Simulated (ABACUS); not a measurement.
The system is GaAs.

```xyz
2
Lattice="0.0000 2.8268 2.8268 2.8268 0.0000 2.8268 2.8268 2.8268 0.0000" Properties=species:S:1:pos:R:3 pbc="T T T"
As    4.2403    4.2403    4.2403
Ga    0.0000    0.0000    0.0000
```

```yaml
Program: ABACUS 3.10.1
Task: single point
Functional: PBE
Potentials_or_basis: PseudoDojo NC SR 0.4.1 PBE standard
Cutoff: 1361 eV
Density_cutoff: 5442 eV
Basis: DZP LCAO (the cutoffs set its grid)
k_mesh: 8 × 8 × 8
Occupations: fermi-dirac, width 0.05 eV
Spin: no spin polarisation
```

On this cell: pressure 4.6 GPa; largest force zero by symmetry; band gap on the k mesh 0.68 eV, direct.

The same run follows on a disturbed copy (atoms moved at random, drawn with an rms of 0.05 Å):

```
CELL_PARAMETERS angstrom
0.00000 2.82685 2.82685
2.82685 0.00000 2.82685
2.82685 2.82685 0.00000
ATOMIC_POSITIONS crystal
As 0.75791 0.73978 0.75942
Ga 0.00965 0.00933 0.97945
```

What does the disturbed cell give?

The energy moves by +26.4 meV/atom; pressure 4.9 GPa; largest force 0.983 eV/Å; band gap on the k mesh 0.34 eV, direct.

Forces in eV/Å, atoms in the order of the input:
```
As  -0.167 -0.786  0.566
Ga   0.167  0.786 -0.566
```

Stress tensor (GPa, compression positive):
```
 5.05 -1.83  2.53
-1.83  4.80  0.59
 2.53  0.59  4.92
```

Caveats: the atomic orbitals were generated for these runs and aren't a published set; the basis of atomic orbitals isn't converged, which shifts pressures, moduli and gaps.

A k mesh can miss the band edges.

Time and hardware: of two timed runs behind this (PBE single point; inputs of 2 atoms), the shorter took 3.6 s of wall time and the longer 5.6 s, on 4 MPI ranks of Intel Xeon Platinum 8581C (Emerald Rapids). Launch command: `OMP_NUM_THREADS=1 mpirun -np 4 abacus > log`. The hosts were shared, so the times are rough.
